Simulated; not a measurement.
# TiO (P6_3/mmc): a series of runs

Runs on TiO. Level: PBEsol+U. Tasks: band structure.

Everything below comes from runs of the program. Logs are shortened: lines on timing, memory, paths and dates and some standing lists are left out, and cuts for length are marked.

## (1) The structure

Symmetry: P6_3/mmc, No. 194, hexagonal system. The conventional cell has a = 2.852 Å, b = 2.852 Å, c = 5.568 Å, α = 90.00°, β = 90.00°, γ = 120.00°. Around Ti (site symmetry -6m2) lie 6 O at 2.16 Å. Around O (site symmetry -3m) lie 6 Ti at 2.16 Å.

The cell comes from a database or a generator and needn't be the stable form of this composition.

## (2) Band structure, PBEsol+U

The input, input.yaml:

```yaml
crystal:
  lattice:
    - [2.8516080131, 0.0, 0.0]
    - [-1.4258040066, 2.469564981, 0.0]
    - [0.0, 0.0, 5.567503]
  atoms:
    - { symbol: Ti, position: [0.6666666667, 0.3333333333, 0.75] }
    - { symbol: Ti, position: [0.3333333333, 0.6666666667, 0.25] }
    - { symbol: O, position: [0.0, 0.0, 0.5] }
    - { symbol: O, position: [0.0, 0.0, 0.0] }
hamiltonian:
  xc: pbesol
  pseudopotentials: { kind: paw }
  hubbard: { sites: [{ species: Ti, l: d, u_eff: 2.0 }] }
kpoints:
  mp_grid: { grid: [11, 11, 5] }
  band_path:
    path:
      - [[0.0, 0.0, 0.0], [0.5, 0.0, 0.0], [0.3333333333, 0.3333333333, 0.0], [0.0, 0.0, 0.0], [0.0, 0.0, 0.5], [0.5, 0.0, 0.5], [0.3333333333, 0.3333333333, 0.5], [0.0, 0.0, 0.5]]
      - [[0.5, 0.0, 0.5], [0.5, 0.0, 0.0]]
      - [[0.3333333333, 0.3333333333, 0.0], [0.3333333333, 0.3333333333, 0.5]]
    npoints: 14
scf:
  occupations: { method: fermi_dirac, width: 0.05 }
  n_extra_bands: 10
output:
  forces: true
  stress: true
  eigenvalues: true
  fatbands: false
```

Potentials or basis: built-in PAW.

On the command line:

```
$ dft run input.yaml --threads 2 --pin off --max-ram 5632MiB --backend cpu --events-out ev --progress --plain --runs-dir out
```

What it wrote:

```text
Warning: RAYON_NUM_THREADS=2 ignored (pool sized by the plan → 2); use --threads N
Ti: projections on atomic orbitals take those of the free atom [Ne] 3s2 3p6 3d2 4s2, of charge +0.00 (hamiltonian.pseudopotentials.projection_atoms); the dataset's partial waves leave at most 4.1e-7 of an orbital's norm unspanned inside its sphere
O: projections on atomic orbitals take those of the free atom [He] 2s2 2p4, of charge +0.00 (hamiltonian.pseudopotentials.projection_atoms); the dataset's partial waves leave at most 1.9e-8 of an orbital's norm unspanned inside its sphere
scf.n_extra_bands = 10 over 18 filled bands (N_el = 36.0): the run solves 28 bands
Engine: dft, x86_64-unknown-linux-gnu
Pseudopotentials: kind: paw
Pseudopotential: Ti, paw, valence charge 12, recommended cutoff 420 eV (normal), Ti.paw
Pseudopotential: O, paw, valence charge 6, recommended cutoff 420 eV (normal), O.paw
Functional definition: PBEsol
  exchange = pbesol_x
  correlation = pbesol_c
Crystal: 4 atoms, lattice volume = 39.208 Å³
Basis set: ecut = 420 eV, 799 PW (Γ), exchange–correlation on 40×40×80 points (8 copies of the dense FFT grid, shifted against one another)
Bands: 28, of which v1, the nominal top of the filled ones, is band 18 counted from 1 (17 counted from 0)
Symmetry: 24 space group operations
Space group: P63/mmc (ITA 194), of the structure as read, at distance tolerance 3.4e-5 Å
k-points: 48 of 605
Non-local potential: Ti, projectors of the file, l = 0: 3, l = 1: 2, l = 2: 3, l = 3: 1
Non-local potential: O, projectors of the file, l = 0: 2, l = 1: 2, l = 2: 1
PAW form: soft (Blöchl's): semilocal exchange-correlation on the pseudo side does not see the compensation charge
PAW frozen core: Ti, regenerated for the run's functional, and the local potential with it (the file was generated under x = pbe(κ = 0.804, μ = 0.2195149727645171), c = pbe(β = 0.06672455060314922))
PAW frozen core: O, regenerated for the run's functional, and the local potential with it (the file was generated under x = pbe(κ = 0.804, μ = 0.2195149727645171), c = pbe(β = 0.06672455060314922))
PAW one-centre angular grid: Ti, 590 points (default); XC on 64 Gauss nodes
PAW one-centre angular grid: O, 110 points (default); XC on 64 Gauss nodes
Initial density: superposition of atomic densities (chi_scale 0.1, normalization cell, long waves of neutral atoms under a Hubbard term (reshape's long-wave potential 0.00 eV rms, cloud 2.26 Å wide))
Initial wavefunctions: pseudopotential atomic-orbital guess
Functional: x = pbesol(κ = 0.804, μ = 0.12345679012345678), c = pbesol(β = 0.046)
SCF iter   1: F=—  HF=-6071.189076 eV  |F-HF|=—  |Δ(HF+E_count)|=         —  Δρ=1.06e-1  dr2=3.89e0  ethr=3.10e-3  ⟨swp⟩=4.9  Hψ=4812  notcnv=0  defer=1
preconditioner: auto → Kerker (q_TF=auto, 2.690 Å⁻¹)  [metal: Δε(μ)=0.053 eV  Ē_g=10.752 eV  σ=0.050 eV  W_gap=0.25  n_scr=10 (ndim 8)  ℏωp=26.5 eV  f_vac=0.000  D(μ)=0.95/eV (n_scr^D=2)]
SCF iter   2: F=—  HF=-6070.779831 eV  |F-HF|=—  |Δ(HF+E_count)|=   4.09e-1  Δρ=3.47e-2  dr2=3.59e-1  ethr=3.10e-3  ⟨swp⟩=2.4  Hψ=2607  notcnv=0  defer=72
SCF iter   3: F=—  HF=-6070.842638 eV  |F-HF|=—  |Δ(HF+E_count)|=   6.28e-2  Δρ=2.02e-2  dr2=1.46e-1  ethr=9.96e-4  ⟨swp⟩=2.0  Hψ=2122  notcnv=0  defer=73
SCF iter   4: F=—  HF=-6070.850063 eV  |F-HF|=—  |Δ(HF+E_count)|=   7.43e-3  Δρ=4.53e-3  dr2=6.34e-3  ethr=4.07e-4  ⟨swp⟩=2.8  Hψ=2061  notcnv=0  defer=73
SCF iter   5: F=—  HF=-6070.850457 eV  |F-HF|=—  |Δ(HF+E_count)|=   3.94e-4  Δρ=8.83e-4  dr2=2.05e-4  ethr=1.76e-5  ⟨swp⟩=2.9  Hψ=2172  notcnv=0  defer=73
SCF iter   6: F=—  HF=-6070.850446 eV  |F-HF|=—  |Δ(HF+E_count)|=   1.10e-5  Δρ=1.63e-4  dr2=7.93e-6  ethr=5.69e-7  ⟨swp⟩=2.0  Hψ=1617  notcnv=0  defer=73
SCF iter   7: F=—  HF=-6070.850446 eV  |F-HF|=—  |Δ(HF+E_count)|=   7.71e-7  Δρ=5.22e-5  dr2=1.08e-6  ethr=2.20e-8  ⟨swp⟩=2.9  Hψ=2133  notcnv=0  defer=73
SCF iter   8: F=-6070.850445 eV  HF=-6070.850445 eV  |F-HF|=2.04e-8  |Δ(HF+E_count)|=   3.40e-7  Δρ=1.20e-5  dr2=4.55e-8  ethr=2.78e-10  ⟨swp⟩=8.0  Hψ=5878  notcnv=0
SCF 1 converged in 8 iterations: F = -6070.850445 eV  dr2 = 4.55e-8
NSCF: frozen V_eff on 129 k-points
SCF converged after 8 iterations
Free energy (F): -6070.850445 eV
Harris-Foulkes:  -6070.850445 eV  (|F-HF|=2.04e-8)
Internal energy: -6070.844365 eV  (E = F + TS)
E sigma→0 (E₀):  -6070.847405 eV
Entropy (-TS):   -0.006080 eV (-1.520 meV/atom)
Fermi energy:    16.983827 eV
--- Per-component energies (eV) ---
  E_band       = -203.519657
  E_kinetic    = 900.238702
  E_local      = -1811.467325  (includes V_loc(G=0)·N_el)
  E_nonlocal   = 115.061788
  E_hartree    = 718.507147
  E_xc         = -342.004228
  E_vxc        = -434.053413  (∫ρ·V_xc dr)
  E_hubbard    = 3.756396  (on-site DFT+U / exact-exchange correction)
  E_vhub       = 1.905113  (the Hubbard potential's part of the band-sum identity)
  E_paw        = -2349.874833  (= ΣΔE_a)
  E_vpaw       = -412.226716  (= ΣTr[D̂ρ^β])
  E_aug_tail   = 0.005047  (compensation charges beyond the density's cutoff)
  E_ewald      = -3305.416402
  E_core_change = 0.349344  (= ΣΔE_core)
  E_smearing   = -0.006080  (= −TS)
  E_closure    = -0.000000  (closes the sum)
  Σ components = -6070.850445   (vs F -6070.850445, Δ=0.00e0)
--- Forces (eV/Å), atoms counted from 1 ---
  atom   1  Ti     0.00000000     0.00000000     0.00000000
  atom   2  Ti    -0.00000000    -0.00000000     0.00000000
  atom   3  O     -0.00000000     0.00000000     0.00000000
  atom   4  O      0.00000000     0.00000000    -0.00000000
  max |Σ_I F_I| component: 3.70e-17 eV/Å
--- Stress (GPa, compression-positive) ---
       -6.292891      -0.000000       0.000000
       -0.000000      -6.292891       0.000000
        0.000000       0.000000      -8.231682
  P = ⅓ Tr σ = -6.9392 GPa (-69.392 kbar)
--- Band table (eV; the first three rows and the last of 48) ---
  k-point 0: bands = ["-40.9379", "-40.8919", "-17.7501", "-17.2747", "-16.9124", "-16.9124", "-16.8984", "-16.8984", "-4.8992", "-3.5905", "7.4601", "11.1366", "11.1366", "11.6271", "11.6504", "11.6504", "14.8005", "16.7839", "16.7839", "16.9268", "18.0460", "18.2306", "18.2306", "18.7630", "18.7630", "20.2526", "20.2526", "23.1722"]
  k-point 1: bands = ["-40.9337", "-40.8965", "-17.7066", "-17.3222", "-16.9111", "-16.9111", "-16.8998", "-16.8998", "-4.7831", "-3.7270", "7.7582", "10.9762", "11.1726", "11.1726", "11.5853", "11.5853", "15.2603", "16.8319", "16.9599", "16.9599", "18.2287", "18.2287", "18.3544", "18.7527", "18.7527", "20.0541", "20.0541", "21.9157"]
  k-point 2: bands = ["-40.9225", "-40.9083", "-17.5911", "-17.4444", "-16.9076", "-16.9076", "-16.9032", "-16.9032", "-4.4721", "-4.0703", "8.5786", "9.7448", "11.2780", "11.2780", "11.4337", "11.4337", "15.9832", "16.5251", "17.4054", "17.4054", "17.9216", "17.9216", "19.0427", "19.0427", "19.2025", "19.5703", "19.5703", "20.4216"]
  k-point 47: bands = ["-40.7897", "-40.7886", "-17.5097", "-17.4767", "-17.3704", "-17.3489", "-17.2425", "-17.2338", "-3.5385", "-3.5061", "8.6273", "8.7194", "9.5291", "9.9651", "10.0139", "10.0729", "16.4002", "16.6273", "18.4005", "18.4357", "18.8649", "19.0947", "19.3873", "19.5005", "20.1509", "20.3884", "25.5585", "25.6745"]
Occupation matrices written to <dir>
```

Wall time 2.4 s (2 threads of Intel Xeon 6975P-C (Granite Rapids), shared host); peak memory 0.42 GiB.

Results:

* Free energy: -6070.8504 eV
* Pressure: -6.9 GPa
* Band gap on the k mesh: none (metal or under the smearing width)

Levels at the corners of the path, in eV from the Fermi level:
| point | band 14 | band 15 | band 16 | band 17 | band 18 | band 19 | band 20 | band 21 | band 22 | band 23 |
| --- | --- | --- | --- | --- | --- | --- | --- | --- | --- | --- |
| Γ | -5.36 | -5.33 | -5.33 | -2.18 | -0.20 | -0.20 | -0.06 | 1.06 | 1.25 | 1.25 |
| M | -6.62 | -5.86 | -5.56 | -2.80 | -0.08 | 1.04 | 1.86 | 1.92 | 2.24 | 2.64 |
| K | -7.64 | -7.64 | -6.27 | -0.44 | -0.44 | 1.21 | 1.56 | 1.56 | 2.13 | 2.61 |
| Γ | -5.36 | -5.33 | -5.33 | -2.18 | -0.20 | -0.20 | -0.06 | 1.06 | 1.25 | 1.25 |
| A | -5.63 | -5.63 | -5.63 | -0.70 | -0.70 | 0.69 | 0.69 | 0.69 | 0.69 | 2.31 |
| L | -7.33 | -6.13 | -6.13 | -1.40 | -1.40 | 2.05 | 2.05 | 2.27 | 2.27 | 2.33 |
| H | -7.20 | -7.01 | -7.01 | -0.36 | -0.36 | 1.38 | 1.38 | 2.01 | 2.01 | 2.39 |
| A | -5.63 | -5.63 | -5.63 | -0.70 | -0.70 | 0.69 | 0.69 | 0.69 | 0.69 | 2.31 |
| L | -7.33 | -6.13 | -6.13 | -1.40 | -1.40 | 2.05 | 2.05 | 2.27 | 2.27 | 2.33 |
| M | -6.62 | -5.86 | -5.56 | -2.80 | -0.08 | 1.04 | 1.86 | 1.92 | 2.24 | 2.64 |
| K | -7.64 | -7.64 | -6.27 | -0.44 | -0.44 | 1.21 | 1.56 | 1.56 | 2.13 | 2.61 |
| H | -7.20 | -7.01 | -7.01 | -0.36 | -0.36 | 1.38 | 1.38 | 2.01 | 2.01 | 2.39 |

Eigenvalues of the final occupation matrices:
| site | spin | trace | eigenvalues |
| --- | --- | --- | --- |
| site 1 | 1 | 1.40 | 0.14 0.14 0.35 0.35 0.43 |
| site 2 | 1 | 1.40 | 0.14 0.14 0.35 0.35 0.43 |

Caveat: the pressure holds a Pulay correction of +0.7 GPa for the finite cutoff; U without spin polarisation on a metal has little footing; the PAW data sets come from PBE, with cores solved anew for the run's functional, which leaves a small shift of forces and pressure.

## (3) Band structure, PBEsol+U

input.yaml, as its differences from that of step 2:

```diff
@@ -13,3 +13,3 @@
   pseudopotentials: { kind: paw }
-  hubbard: { sites: [{ species: Ti, l: d, u_eff: 2.0 }] }
+  hubbard: { sites: [{ species: Ti, l: d, u_eff: 3.0 }] }
 kpoints:
@@ -30 +30,5 @@
   fatbands: false
+  write_density: true
+  write_potential: true
+  elf: true
+  volumetric_format: npy
```

Potentials or basis: built-in PAW.

On the command line:

```
$ dft run input.yaml --threads 2 --pin off --max-ram 5632MiB --backend cpu --events-out ev --progress --plain --runs-dir out
```

What it wrote:

```text
Warning: RAYON_NUM_THREADS=2 ignored (pool sized by the plan → 2); use --threads N
Ti: projections on atomic orbitals take those of the free atom [Ne] 3s2 3p6 3d2 4s2, of charge +0.00 (hamiltonian.pseudopotentials.projection_atoms); the dataset's partial waves leave at most 4.1e-7 of an orbital's norm unspanned inside its sphere
O: projections on atomic orbitals take those of the free atom [He] 2s2 2p4, of charge +0.00 (hamiltonian.pseudopotentials.projection_atoms); the dataset's partial waves leave at most 1.9e-8 of an orbital's norm unspanned inside its sphere
scf.n_extra_bands = 10 over 18 filled bands (N_el = 36.0): the run solves 28 bands
[... 7 set-up lines as earlier in the session ...]
Crystal: 4 atoms, lattice volume = 39.208 Å³
Basis set: ecut = 420 eV, 799 PW (Γ), exchange–correlation on 40×40×80 points (8 copies of the dense FFT grid, shifted against one another)
Bands: 28, of which v1, the nominal top of the filled ones, is band 18 counted from 1 (17 counted from 0)
[... 2 set-up lines as earlier in the session ...]
k-points: 48 of 605
[... 10 set-up lines as earlier in the session ...]
SCF iter   1: F=—  HF=-6068.975226 eV  |F-HF|=—  |Δ(HF+E_count)|=         —  Δρ=9.72e-2  dr2=3.13e0  ethr=3.10e-3  ⟨swp⟩=4.9  Hψ=4800  notcnv=0  defer=1
preconditioner: auto → Kerker (q_TF=auto, 2.690 Å⁻¹)  [metal: Δε(μ)=0.013 eV  Ē_g=10.860 eV  σ=0.050 eV  W_gap=0.07  n_scr=10 (ndim 8)  ℏωp=26.5 eV  f_vac=0.000  D(μ)=0.97/eV (n_scr^D=2)]
SCF iter   2: F=—  HF=-6068.844588 eV  |F-HF|=—  |Δ(HF+E_count)|=   1.31e-1  Δρ=3.33e-2  dr2=3.38e-1  ethr=3.10e-3  ⟨swp⟩=2.2  Hψ=2539  notcnv=0  defer=71
SCF iter   3: F=—  HF=-6068.954632 eV  |F-HF|=—  |Δ(HF+E_count)|=   1.10e-1  Δρ=1.95e-2  dr2=1.34e-1  ethr=9.39e-4  ⟨swp⟩=2.0  Hψ=2098  notcnv=0  defer=71
SCF iter   4: F=—  HF=-6068.979815 eV  |F-HF|=—  |Δ(HF+E_count)|=   2.52e-2  Δρ=5.38e-3  dr2=6.19e-3  ethr=3.72e-4  ⟨swp⟩=2.6  Hψ=1997  notcnv=0  defer=71
SCF iter   5: F=—  HF=-6068.983539 eV  |F-HF|=—  |Δ(HF+E_count)|=   3.72e-3  Δρ=1.16e-3  dr2=3.70e-4  ethr=1.72e-5  ⟨swp⟩=2.1  Hψ=2279  notcnv=0  defer=71
SCF iter   6: F=—  HF=-6068.983503 eV  |F-HF|=—  |Δ(HF+E_count)|=   3.58e-5  Δρ=3.28e-4  dr2=2.61e-5  ethr=1.03e-6  ⟨swp⟩=2.5  Hψ=1920  notcnv=0  defer=71
SCF iter   7: F=—  HF=-6068.983497 eV  |F-HF|=—  |Δ(HF+E_count)|=   5.99e-6  Δρ=7.23e-5  dr2=1.68e-6  ethr=7.24e-8  ⟨swp⟩=2.0  Hψ=2126  notcnv=0  defer=71
SCF iter   8: F=-6068.983497 eV  HF=-6068.983497 eV  |F-HF|=2.70e-9  |Δ(HF+E_count)|=   1.93e-7  Δρ=1.43e-5  dr2=6.02e-8  ethr=2.78e-10  ⟨swp⟩=11.1  Hψ=7630  notcnv=0
SCF 1 converged in 8 iterations: F = -6068.983497 eV  dr2 = 6.02e-8
NSCF: frozen V_eff on 129 k-points
SCF converged after 8 iterations
Free energy (F): -6068.983497 eV
Harris-Foulkes:  -6068.983497 eV  (|F-HF|=2.70e-9)
Internal energy: -6068.978058 eV  (E = F + TS)
E sigma→0 (E₀):  -6068.980777 eV
Entropy (-TS):   -0.005439 eV (-1.360 meV/atom)
Fermi energy:    17.070412 eV
--- Per-component energies (eV) ---
  E_band       = -202.870599
  E_kinetic    = 900.412155
  E_local      = -1811.024197  (includes V_loc(G=0)·N_el)
  E_nonlocal   = 114.849488
  E_hartree    = 718.139533
  E_xc         = -342.104392
  E_vxc        = -434.180569  (∫ρ·V_xc dr)
  E_hubbard    = 5.564816  (on-site DFT+U / exact-exchange correction)
  E_vhub       = 2.782898  (the Hubbard potential's part of the band-sum identity)
  E_paw        = -2349.753458  (= ΣΔE_a)
  E_vpaw       = -411.992927  (= ΣTr[D̂ρ^β])
  E_aug_tail   = 0.005056  (compensation charges beyond the density's cutoff)
  E_ewald      = -3305.416402
  E_core_change = 0.349344  (= ΣΔE_core)
  E_smearing   = -0.005439  (= −TS)
  E_closure    = 0.000000  (closes the sum)
  Σ components = -6068.983497   (vs F -6068.983497, Δ=0.00e0)
--- Forces (eV/Å), atoms counted from 1 ---
  atom   1  Ti     0.00000000     0.00000000     0.00000000
  atom   2  Ti    -0.00000000    -0.00000000     0.00000000
  atom   3  O     -0.00000000     0.00000000     0.00000000
  atom   4  O      0.00000000     0.00000000     0.00000000
  max |Σ_I F_I| component: 9.25e-18 eV/Å
--- Stress (GPa, compression-positive) ---
       -4.589311       0.000000       0.000000
        0.000000      -4.589311       0.000000
        0.000000       0.000000      -6.518097
  P = ⅓ Tr σ = -5.2322 GPa (-52.322 kbar)
--- Band table (eV; the first three rows and the last of 48) ---
  k-point 0: bands = ["-41.0087", "-40.9626", "-17.7811", "-17.3098", "-16.9958", "-16.9958", "-16.9818", "-16.9818", "-4.8310", "-3.5187", "7.4944", "11.2273", "11.2273", "11.6978", "11.7598", "11.7598", "14.7909", "16.8930", "16.8930", "16.9331", "18.0593", "18.5687", "18.5687", "18.8584", "18.8584", "20.5556", "20.5556", "23.1986"]
  k-point 1: bands = ["-41.0045", "-40.9673", "-17.7380", "-17.3569", "-16.9944", "-16.9944", "-16.9832", "-16.9832", "-4.7147", "-3.6558", "7.7942", "11.0352", "11.2652", "11.2652", "11.6929", "11.6929", "15.2601", "16.8383", "17.0704", "17.0704", "18.3687", "18.4646", "18.4646", "18.9481", "18.9481", "20.3578", "20.3578", "21.9341"]
  k-point 2: bands = ["-40.9933", "-40.9791", "-17.6234", "-17.4779", "-16.9909", "-16.9909", "-16.9866", "-16.9866", "-4.4032", "-4.0004", "8.6188", "9.7921", "11.3754", "11.3754", "11.5368", "11.5368", "15.9891", "16.5317", "17.5214", "17.5214", "18.0588", "18.0588", "19.2187", "19.3314", "19.3314", "19.8736", "19.8736", "20.4390"]
  k-point 47: bands = ["-40.8604", "-40.8593", "-17.5846", "-17.5512", "-17.4346", "-17.4154", "-17.2957", "-17.2865", "-3.4273", "-3.4078", "8.7354", "8.8380", "9.6176", "10.0452", "10.0947", "10.1633", "16.5018", "16.7332", "18.4021", "18.4510", "18.9893", "19.2980", "19.6589", "19.7654", "20.3309", "20.6347", "25.5349", "25.6526"]
Occupation matrices written to <dir>
```

bands.tsv:

```text
# k_distance	band_0	band_1	band_2	band_3	band_4	band_5	band_6	band_7	band_8	band_9	band_10	band_11	band_12	band_13	band_14	band_15	band_16	band_17	band_18	band_19	band_20	band_21	band_22	band_23	band_24	band_25	band_26	band_27
[... 148 lines left out ...]
8.603529	-57.929186	-57.929186	-34.598991	-34.581483	-34.552676	-34.552676	-34.360371	-34.360371	-20.483041	-20.474282	-8.286533	-8.286533	-7.284033	-7.095968	-7.034723	-7.034723	-0.340075	-0.340075	1.295483	1.295483	2.001470	2.142502	2.575045	2.575045	3.385641	3.498244	8.647759	8.647759
8.643834	-57.929171	-57.929171	-34.590232	-34.590232	-34.553135	-34.553135	-34.359912	-34.359912	-20.478577	-20.478577	-8.289954	-8.289954	-7.191296	-7.191296	-7.030359	-7.030359	-0.338938	-0.338938	1.293267	1.293267	2.075283	2.075283	2.572312	2.572312	3.439337	3.439337	8.648540	8.648540
```

It took 2.5 s on 2 threads of Intel Xeon 6975P-C (Granite Rapids), shared host; peak memory 0.45 GiB.

Results:

* Free energy: -6068.9835 eV
* Pressure: -5.2 GPa
* Band gap on the k mesh: none (metal or under the smearing width)

Stress tensor (GPa, compression positive):
```
-4.59  0.00  0.00
 0.00 -4.59  0.00
 0.00  0.00 -6.52
```

Levels at the corners of the path, in eV from the Fermi level:
| point | band 16 | band 17 | band 18 | band 19 | band 20 | band 21 |
| --- | --- | --- | --- | --- | --- | --- |
| Γ | -5.31 | -2.28 | -0.18 | -0.18 | -0.14 | 0.99 |
| M | -5.58 | -2.81 | -0.11 | 1.25 | 1.85 | 2.11 |
| K | -6.22 | -0.42 | -0.42 | 1.22 | 1.47 | 1.47 |
| Γ | -5.31 | -2.28 | -0.18 | -0.18 | -0.14 | 0.99 |
| A | -5.62 | -0.78 | -0.78 | 0.72 | 0.72 | 0.72 |
| L | -6.10 | -1.43 | -1.43 | 2.06 | 2.06 | 2.38 |
| H | -7.03 | -0.34 | -0.34 | 1.29 | 1.29 | 2.08 |
| A | -5.62 | -0.78 | -0.78 | 0.72 | 0.72 | 0.72 |
| L | -6.10 | -1.43 | -1.43 | 2.06 | 2.06 | 2.38 |
| M | -5.58 | -2.81 | -0.11 | 1.25 | 1.85 | 2.11 |
| K | -6.22 | -0.42 | -0.42 | 1.22 | 1.47 | 1.47 |
| H | -7.03 | -0.34 | -0.34 | 1.29 | 1.29 | 2.08 |

Eigenvalues of the final occupation matrices:
```tsv
site	spin	trace	eigenvalues
site 1	1	1.39	0.13 0.13 0.34 0.34 0.45
site 2	1	1.39	0.13 0.13 0.34 0.34 0.45
```

Caveat: the pressure holds a Pulay correction of +0.7 GPa for the finite cutoff; U without spin polarisation on a metal has little footing; the PAW data sets come from PBE, with cores solved anew for the run's functional, which leaves a small shift of forces and pressure.

(Continued in part 2 of 2.)
